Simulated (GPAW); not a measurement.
NiO:

```
CELL_PARAMETERS angstrom
0.00000 2.08590 2.08590
2.08590 0.00000 2.08590
2.08590 2.08590 0.00000
ATOMIC_POSITIONS crystal
Ni 0.00000 0.00000 0.00000
O 0.50000 0.50000 0.50000
```

* Program: GPAW 26.7.0
* Task: relaxation of cell and atoms
* Functional: PBEsol
* Dispersion: D3
* Potentials or basis: PAW data sets generated in the run's folder for this functional
* Cutoff: 800 eV
* Basis: pw
* k mesh: 9 × 9 × 9
* Occupations: fermi-dirac, width 0.05 eV
* Spin: collinear spin, ferromagnetic start
* Starting moments: [1.0, 0.0] μB

At the start: pressure -6.6 GPa; volume 9.08 Å³/atom.

Where does the relaxation end?

Over 4 steps the energy falls by 6.4 meV/atom and the volume is 8.79 Å³/atom (-3.1 %); space group Fm-3m (No. 225, to 0.05 Å); moment 1.06 μB per cell.

Step by step:
```csv
step,energy change (eV),largest force (eV/Å),pressure (GPa),volume (Å³)
1,0.0000,0.0000,-6.61,18.15
2,-0.0057,0.0000,-5.19,18.01
3,-0.0125,0.0000,1.11,17.50
4,-0.0129,0.0000,-0.02,17.59
```

Final structure:
```xyz
2
Lattice="0.0000 2.0641 2.0641 2.0641 0.0000 2.0641 2.0641 2.0641 0.0000" Properties=species:S:1:pos:R:3 pbc="T T T"
Ni    0.0000    0.0000    0.0000
O     2.0641    2.0641    2.0641
```

Caveat: each step starts from the last one's moments, so a moment once lost doesn't come back; the stock nickel data set gives pressures a few GPa off other programs; the real-space grid changes only in steps as the cell moves; a cell with one magnetic atom can't hold antiferromagnetic order, which such compounds often take; pairwise dispersion overbinds metals, which lowers pressure and volume.

Run time: the PBEsol+D3 cell relaxation behind this (2 atoms in its input) took 1.9 min on one thread of Arm Neoverse V2. The host was shared, so the time is rough.
